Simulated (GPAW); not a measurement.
Input of a GPAW 26.7.0 run:

run.py

```python
from ase import Atoms
from ase.dft.bandgap import bandgap
from ase.io import write
from ase.units import Bohr, GPa
from gpaw import GPAW, PW, setup_paths
from gpaw.elf import elf_from_dft_calculation

setup_paths.insert(0, '.')

atoms = Atoms(['Bi', 'Te', 'Te', 'Te'],
              cell=[[2.1583991894, 1.246152353, 8.2915284248],
                    [-2.1583991894, 1.246152353, 8.2915284248],
                    [0.0, -2.492304706, 8.2915284248]],
              scaled_positions=[[0.607435, 0.607435, 0.607435],
                                [0.19482, 0.19482, 0.19482],
                                [0.022723, 0.022723, 0.022723],
                                [0.776523, 0.776523, 0.776523]],
              pbc=True)

calc = GPAW(mode=PW(600),
            xc='PBEsol',
            kpts={'size': (7, 7, 7), 'gamma': True},
            occupations={'name': 'fermi-dirac', 'width': 0.05},
            nbands=29,
            convergence={'density': 1e-05, 'energy': 1e-05},
            maxiter=150,
            txt='gpaw.txt')
atoms.calc = calc
energy = atoms.get_potential_energy()
forces = atoms.get_forces()
stress = atoms.get_stress()
calc.write('gs.gpw')
write('result.traj', atoms)
print(f'Energy: {energy:.6f} eV')
print('Forces (eV/A):')
print(forces.round(4))
print('Stress (GPa):', (stress / GPa).round(3))
print('Fermi level:', round(calc.get_fermi_level(), 4), 'eV')
print(f'Gap: {bandgap(calc)[0]:.4f} eV, direct: {bandgap(calc, direct=True)[0]:.4f} eV')

# fields on the real-space grid
write('density.cube', atoms, data=calc.get_pseudo_density() * Bohr**3)
write('potential.cube', atoms, data=calc.get_electrostatic_potential())
write('elf.cube', atoms, data=elf_from_dft_calculation(calc).data)
```

Potentials or basis: PAW data sets generated in the run's folder for this functional, pw.

Run with:

```console
$ gpaw-setup -f PBEsol Bi Te
$ OMP_NUM_THREADS=1 python run.py
```

**Question.** Predict the band gap on the k mesh.

**Answer.** None (metal or under the smearing width).

**Question.** Predict the pressure.

**Answer.** -2.8 GPa.

**Question.** Predict the largest force.

**Answer.** 0.072 eV/Å.

Forces on the atoms (eV/Å):
```
Bi   0.000  0.000 -0.038
Te   0.000  0.000  0.072
Te   0.000  0.000 -0.021
Te   0.000  0.000 -0.013
```

Caveat: spin-orbit coupling is left out, which moves the levels of the heavy elements; the program warned that so skewed a cell can give wrong results.

Timing: the PBEsol single point behind this (4 atoms in its input) took 5.5 min (wall time) on one thread of Arm Neoverse V2. The host was shared, so the time is rough.
